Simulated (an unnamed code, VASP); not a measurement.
# CeB2Rh3 in two plane-wave programs

Wanted: the spread between two codes on one cell, functional and k mesh. The cell is taken from a series of VASP runs on this material, whose earlier steps may have relaxed, scaled or displaced it; both programs get it as it stands. Other levels of theory on this material are compared in a session of their own.

Main program and level: unnamed code; plane waves, with VASP 6.6.1 beside it; single point at PBEsol, spin-orbit coupling.

In doubt: a part-filled 4f shell, where there is one, can sit in one of many states, so energies may not be the lowest and differences between runs may mislead; derivatives with an open 4f shell can jump between states, which bears on forces and vibrations.

### 1. The starting structure

It takes space group P6/mmm (No. 191, hexagonal). The conventional cell has a = 5.499 Å, b = 5.499 Å, c = 3.085 Å, α = 90.00°, β = 90.00°, γ = 120.00°. Ce has 2 Ce at 3.08 Å and 12 Rh at 3.15 Å and 6 B at 3.17 Å nearest. Rh has 4 B at 2.21 Å and 6 Rh at 2.75 to 3.08 Å and 4 Ce at 3.15 Å nearest. Nearest to B lie 6 Rh at 2.21 Å and 5 B at 3.08 to 3.17 Å and 3 Ce at 3.17 Å. Farther neighbours are not listed.

### 2. VASP: single point, PBEsol, spin-orbit coupling

A single point gives forces, pressure and levels at one fixed geometry, so differences don't come from the geometry; what else differs is listed under the comparison.

Lines of VASP's logs that name or quote its potential files are left out.

INCAR reads:

```
SYSTEM = CeB2Rh3
PREC = Accurate
ENCUT = 400
EDIFF = 1E-06
NELM = 150
ISMEAR = 1
SIGMA = 0.15
LREAL = .FALSE.
ALGO = Normal
GGA = PS
LNONCOLLINEAR = .TRUE.
MAGMOM = 0 0 1 0 0 0.6 0 0 0.6 0 0 0.6 0 0 0 0 0 0
NBANDS = 78
GGA_COMPAT = .FALSE.
LASPH = .TRUE.
LSORBIT = .TRUE.
LORBMOM = .TRUE.
ISYM = -1
LMAXMIX = 6
AMIX = 0.2
BMIX = 1E-04
AMIX_MAG = 0.8
BMIX_MAG = 1E-04
LORBIT = 11
LWAVE = .FALSE.
LCHARG = .FALSE.
KPAR = 4
```

POSCAR reads:

```
CeB2Rh3
1.0
    5.4990000000      0.0000000000      0.0000000000
   -2.7495000000      4.7622736954      0.0000000000
    0.0000000000      0.0000000000      3.0850000000
Ce Rh B
1 3 2
Direct
    0.0000000000      0.0000000000      0.0000000000
    0.0000000000      0.5000000000      0.5000000000
    0.5000000000      0.5000000000      0.5000000000
    0.5000000000      0.0000000000      0.5000000000
    0.6666666667      0.3333333333      0.0000000000
    0.3333333333      0.6666666667      0.0000000000
```

KPOINTS reads:

```
Automatic mesh
0
Gamma
6 6 8
0 0 0
```

PAW data sets: Ce, Rh_pv and B (PBE family, release 64).

On the command line:

```bash
$ mpirun -np 4 vasp_ncl
```

Numbers of over 12 decimals in the logs are rounded to 6 here.

Output:

```text
[banner, memory and clock lines left out]
running    4 mpi-ranks, on    1 nodes
 distrk:  each k-point on    1 cores,    4 groups
 distr:  one band on    1 cores,    1 groups

 POSCAR found type information on POSCAR CeRhB
 POSCAR found :  3 types and       6 ions
|                                                                             |
|               ----> ADVICE to this user running VASP <----                  |
|                                                                             |
|     You enforced a specific xc type in the INCAR file but a different       |
|     [... a line on the potential file left out ...]
|     I HOPE YOU KNOW WHAT YOU ARE DOING!                                     |
|                                                                             |

 LDA part: xc-table for (Slater+PW92), standard interpolation
 POSCAR, INCAR and KPOINTS ok, starting setup
 FFT: planning ... GRIDC
 FFT: planning ... GRID_SOFT
 FFT: planning ... GRID
 WAVECAR not read
 entering main loop
       N       E                     dE             d eps       ncg     rms          rms(c)
DAV:   1     0.754722302510E+03    0.75472E+03   -0.27484E+04 47748   0.171E+03
DAV:   2     0.502983249412E+02   -0.70442E+03   -0.67378E+03 46646   0.529E+02
DAV:   3    -0.424451258778E+02   -0.92743E+02   -0.81646E+02 50500   0.173E+02
DAV:   4    -0.540767595450E+02   -0.11632E+02   -0.10467E+02 67748   0.466E+01
DAV:   5    -0.549892649033E+02   -0.91251E+00   -0.87747E+00 79352   0.125E+01    0.312E+01
DAV:   6    -0.527460264837E+02    0.22432E+01   -0.44632E+01 64976   0.375E+01    0.153E+01
DAV:   7    -0.500961671182E+02    0.26499E+01   -0.78509E+00 67668   0.151E+01    0.101E+01
DAV:   8    -0.501411181385E+02   -0.44951E-01   -0.19024E+00 66886   0.671E+00    0.715E+00
DAV:   9    -0.504089656869E+02   -0.26785E+00   -0.15557E+00 65440   0.635E+00    0.911E+00
DAV:  10    -0.502384445898E+02    0.17052E+00   -0.16708E+00 69352   0.911E+00    0.411E+00
DAV:  11    -0.501162155983E+02    0.12223E+00   -0.76108E-01 68344   0.478E+00    0.271E+00
DAV:  12    -0.501071887763E+02    0.90268E-02   -0.89453E-02 75268   0.148E+00    0.184E+00
DAV:  13    -0.501043742463E+02    0.28145E-02   -0.15518E-02 68170   0.692E-01    0.124E+00
DAV:  14    -0.500999400313E+02    0.44342E-02   -0.73186E-03 66038   0.473E-01    0.785E-01
DAV:  15    -0.500964453443E+02    0.34947E-02   -0.59815E-03 66530   0.440E-01    0.279E-01
DAV:  16    -0.500961765577E+02    0.26879E-03   -0.16456E-03 69522   0.238E-01    0.160E-01
DAV:  17    -0.500964667898E+02   -0.29023E-03   -0.77150E-04 65204   0.140E-01    0.165E-01
DAV:  18    -0.500964752456E+02   -0.84558E-05   -0.34757E-04 77054   0.114E-01    0.658E-02
DAV:  19    -0.500964547315E+02    0.20514E-04   -0.56910E-05 64304   0.432E-02    0.330E-02
DAV:  20    -0.500964551086E+02   -0.37710E-06   -0.40955E-05 60970   0.306E-02    0.157E-02
DAV:  21    -0.500964582938E+02   -0.31853E-05   -0.82151E-06 55528   0.138E-02    0.175E-02
DAV:  22    -0.500964557414E+02    0.25524E-05   -0.42394E-06 50200   0.133E-02    0.676E-03
DAV:  23    -0.500964556668E+02    0.74619E-07   -0.18141E-06 46138   0.727E-03
   1 F= -.50096456E+02 E0= -.50099383E+02  d E =0.878218E-02  mag=     0.0235     0.0119     0.5662
```

Parts of OUTCAR (step 2):

```text
ion  position               nearest neighbor table
   1  0.000  0.000  0.000-   2 3.15   3 3.15   2 3.15   3 3.15   2 3.15   2 3.15   3 3.15   3 3.15
                             4 3.15   4 3.15   4 3.15   4 3.15
   2  0.000  0.500  0.500-   5 2.21   6 2.21   5 2.21   6 2.21   4 2.75   4 2.75   3 2.75   3 2.75
                             1 3.15   1 3.15   1 3.15   1 3.15
   3  0.500  0.500  0.500-   5 2.21   6 2.21   5 2.21   6 2.21   4 2.75   4 2.75   2 2.75   2 2.75
                             1 3.15   1 3.15   1 3.15   1 3.15
   4  0.500  0.000  0.500-   5 2.21   6 2.21   5 2.21   6 2.21   2 2.75   3 2.75   3 2.75   2 2.75
                             1 3.15   1 3.15   1 3.15   1 3.15
   5  0.667  0.333  0.000-   4 2.21   4 2.21   2 2.21   2 2.21   3 2.21   3 2.21
   6  0.333  0.667  0.000-   4 2.21   4 2.21   2 2.21   2 2.21   3 2.21   3 2.21

 Found    288 irreducible k-points:

   k-points           NKPTS =    288   k-points in BZ     NKDIM =    288   number of bands    NBANDS=     78

   dimension x,y,z NGX =    36 NGY =   36 NGZ =   20
   dimension x,y,z NGXF=    72 NGYF=   72 NGZF=   40

   ENCUT  =  400.0 eV  29.40 Ry    5.42 a.u.   8.97  8.97  5.03*2*pi/ulx,y,z

   NELECT =      63.0000    total number of electrons

 k-points in reciprocal lattice and weights: Automatic mesh
   0.00000000  0.00000000  0.00000000       0.003
   0.16666667 -0.00000000  0.00000000       0.003
   0.33333333  0.00000000  0.00000000       0.003
   0.50000000  0.00000000  0.00000000       0.003
  -0.33333333 -0.00000000  0.00000000       0.003
  -0.16666667  0.00000000  0.00000000       0.003
   0.00000000  0.16666667  0.00000000       0.003
   0.16666667  0.16666667  0.00000000       0.003
   0.33333333  0.16666667  0.00000000       0.003
[...]
-0.33333333 -0.16666667 -0.12500000       0.003
  -0.16666667 -0.16666667 -0.12500000       0.003

 average (electrostatic) potential at core
       1 -73.4592       2 -72.1824       3 -72.1824       4 -72.1824       5 -22.8290
       6 -22.8290

 E-fermi :  10.3380

 k-point     1 :       0.0000    0.0000    0.0000
  band No.  band energies     occupation
    ...
     58       9.3145      1.00000
     59       9.9634      1.00117
     60       9.9791      1.00185
     61       9.9890      1.00243
     62      10.0050      1.00369
     63      10.4361      0.05710
     64      10.4874     -0.02475
     65      10.4914     -0.02737
     66      10.5106     -0.03454
     67      10.5865     -0.02045
    ...

 k-point     2 :       0.1667   -0.0000    0.0000
  band No.  band energies     occupation
    ...
     59       9.2333      1.00000
     60       9.2434      1.00000
     61       9.5847      1.00000
     62       9.6061      1.00000
     63      10.2708      0.83984
     64      10.4895     -0.02618
     65      10.5090     -0.03423
     66      10.5974     -0.01728
     67      10.6282     -0.00981
     68      10.6306     -0.00934
    ...

 k-point     3 :       0.3333    0.0000    0.0000
  band No.  band energies     occupation
    ...
     59       8.7426      1.00000
     60       8.7646      1.00000
     61       9.1310      1.00000
     62       9.1415      1.00000
     63      10.0758      1.01652
     64      10.5373     -0.03401
     65      10.5790     -0.02275
     66      10.6074     -0.01457
     67      10.6845     -0.00259
     68      10.6985     -0.00176
    ...

  Total       -4.4704937     -4.4701893     -3.3499912      0.0000594     -0.0000102      0.0000874
  in kB      -88.6569596    -88.6509225    -66.4356228      0.0011772     -0.0002015      0.0017328
  external PRESSURE =     -81.2478350 kB  Pullay stress =       0.0000000 kB

  energy-cutoff  :      400.00
  volume of cell :       80.79
      direct lattice vectors                 reciprocal lattice vectors
     5.499000000  0.000000000  0.000000000     0.181851246  0.104991866  0.000000000
    -2.749500000  4.762273695  0.000000000     0.000000000  0.209983731  0.000000000
     0.000000000  0.000000000  3.085000000     0.000000000  0.000000000  0.324149109

 POSITION                                       TOTAL-FORCE (eV/Angst)
 -----------------------------------------------------------------------------------
      0.00000      0.00000      0.00000         0.000002      0.000002      0.000000
     -1.37475      2.38114      1.54250         0.000000     -0.000001      0.000001
      1.37475      2.38114      1.54250         0.000000     -0.000000     -0.000000
      2.74950      0.00000      1.54250        -0.000001     -0.000000     -0.000000
      2.74950      1.58742      0.00000        -0.000005      0.000008     -0.000000
     -0.00000      3.17485      0.00000         0.000004     -0.000009      0.000000
 -----------------------------------------------------------------------------------
    total drift:                                0.000002      0.000003      0.000001

  FREE ENERGIE OF THE ION-ELECTRON SYSTEM (eV)
  ---------------------------------------------------
  free  energy   TOTEN  =       -50.0964556668 eV

  energy  without entropy=      -50.1052378484  energy(sigma->0) =      -50.09938306

 orbital moment (x)

 # of ion     p       d       f       tot
 ------------------------------------------------
  1        -0.000  -0.000  -0.012  -0.013
  2        -0.000  -0.000   0.000  -0.000
  3        -0.000  -0.000   0.000  -0.000
  4         0.000  -0.000   0.000  -0.000
  5         0.000   0.000   0.000   0.000
  6         0.000   0.000   0.000   0.000
 ------------------------------------------------
           -0.000  -0.000  -0.012  -0.013

 orbital moment (y)

 # of ion     p       d       f       tot
 ------------------------------------------------
  1        -0.000  -0.000  -0.006  -0.006
  2        -0.000  -0.000   0.000  -0.000
  3         0.000  -0.000   0.000  -0.000
  4        -0.000  -0.000   0.000  -0.000
  5         0.000   0.000   0.000   0.000
  6         0.000   0.000   0.000   0.000
 ------------------------------------------------
           -0.000  -0.000  -0.006  -0.006

 orbital moment (z)

 # of ion     p       d       f       tot
 ------------------------------------------------
  1         0.000  -0.001  -0.004  -0.005
  2        -0.000  -0.004   0.000  -0.004
  3        -0.000  -0.004   0.000  -0.004
  4        -0.000  -0.004   0.000  -0.004
  5        -0.000   0.000   0.000  -0.000
  6        -0.000   0.000   0.000  -0.000
 ------------------------------------------------
           -0.000  -0.011  -0.004  -0.016

 Spin-Orbit-Coupling matrix elements
 Ion:    1  E_soc:     -0.7265280
 Ion:    2  E_soc:     -0.2967556
 Ion:    3  E_soc:     -0.2967554
 Ion:    4  E_soc:     -0.2967565
 Ion:    5  E_soc:     -0.0000322
 Ion:    6  E_soc:     -0.0000322

 total charge
# of ion       s       p       d       f       tot
--------------------------------------------------
    1        2.023   5.675   0.966   1.019   9.682
    2        0.405   6.349   7.201   0.000  13.955
    3        0.405   6.349   7.201   0.000  13.955
    4        0.405   6.349   7.201   0.000  13.955
    5        0.697   1.019   0.000   0.000   1.715
    6        0.697   1.019   0.000   0.000   1.715
--------------------------------------------------
tot          4.630  26.759  22.570   1.019  54.978

 magnetization (x)
# of ion       s       p       d       f       tot
--------------------------------------------------
    1        0.000  -0.000   0.005   0.017   0.022
    2       -0.000   0.000  -0.001   0.000  -0.001
    3       -0.000   0.000  -0.001   0.000  -0.001
    4       -0.000   0.000  -0.001   0.000  -0.001
    5        0.000  -0.000   0.000   0.000  -0.000
    6        0.000  -0.000   0.000   0.000  -0.000
--------------------------------------------------
tot          0.000  -0.000   0.003   0.017   0.020

 magnetization (y)
# of ion       s       p       d       f       tot
--------------------------------------------------
    1        0.000  -0.000   0.003   0.009   0.011
    2       -0.000   0.000  -0.000   0.000  -0.000
    3       -0.000   0.000  -0.000   0.000  -0.000
    4       -0.000   0.000  -0.000   0.000  -0.000
    5        0.000  -0.000   0.000   0.000  -0.000
    6        0.000  -0.000   0.000   0.000  -0.000
--------------------------------------------------
tot          0.000  -0.000   0.001   0.009   0.010

 magnetization (z)
# of ion       s       p       d       f       tot
--------------------------------------------------
    1        0.007  -0.003   0.140   0.397   0.541
    2       -0.001   0.001  -0.021   0.000  -0.021
    3       -0.001   0.001  -0.021   0.000  -0.021
    4       -0.001   0.001  -0.021   0.000  -0.021
    5        0.000  -0.002   0.000   0.000  -0.002
    6        0.000  -0.002   0.000   0.000  -0.002
--------------------------------------------------
tot          0.005  -0.005   0.077   0.397   0.474

[... 3 further parts left out ...]
```

The run ends at a pressure of -8.12 GPa.

(Part 1 of 2 ends here.)

[Lines on the potential files, build, host, timing and source positions are cut from VASP's logs without a mark.]

[Logs are printed without paths, hosts, clocks, repeated set-up lines and the standing remarks that a program may print on its own settings, such as how far it seeks lower states.]

[Hosts, paths, dates, database ids (printed as entryN), source tags and the programs' standing remarks are cut or masked in the printed files.]
